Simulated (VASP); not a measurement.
Here is a VASP 6.6.1 calculation.

The input INCAR:

```
PREC = Accurate ; ENCUT = 600
EDIFF = 1E-7 ; ISMEAR = 0
SIGMA = 0.03 ; LREAL = False
LASPH = True ; NELM = 80
ALGO = Normal ; ISIF = 4
LWAVE = False ; LCHARG = False
IBRION = 2 ; NSW = 40
EDIFFG = -0.01
```

File KPOINTS:

```
regular mesh
0
Gamma
  9 9 5
```

Contents of POSCAR:

```
InAs                                    
1.0
    4.1976685000      0.0000000000      0.0000000000
   -2.0988342500      3.6352875577      0.0000000000
    0.0000000000      0.0000000000      6.9001451915
  In              As            
     2     2
Direct
     0.6666666699999979    0.3333333300000021    0.5006085228552963
     0.3333333300000021    0.6666666699999979    0.0006085228552963
     0.6666666699999979    0.3333333300000021    0.8748914771446989
     0.3333333300000021    0.6666666699999979    0.3748914771446990
```

Potentials or basis: VASP PAW LDA potentials, release 64 (In_d, As).

Launch:

```bash
$ cat potpaw_LDA.64/In_d/POTCAR potpaw_LDA.64/As/POTCAR > POTCAR
$ mpirun -np 1 vasp_std > vasp.out
```

What does it give for the band gap on the k mesh?

None (metal or under the smearing width).

Estimate the energy gained by relaxing.

0.0 meV/atom.

Final structure:
```
In As
1.0
     4.19719    0.00000    0.00000
    -2.09860    3.63488    0.00000
     0.00000    0.00000    6.90171
In As
2 2
Cartesian
  2.0986 1.2116 3.4557
  0.0000 2.4233 0.0048
  2.0986 1.2116 6.0376
  0.0000 2.4233 2.5868
```

Cost: the LDA relaxation behind this (4 atoms in its input) took 4.8 min (wall time) on one MPI rank of AMD EPYC 7R43 (Zen 3). The host was shared, so the time is rough.
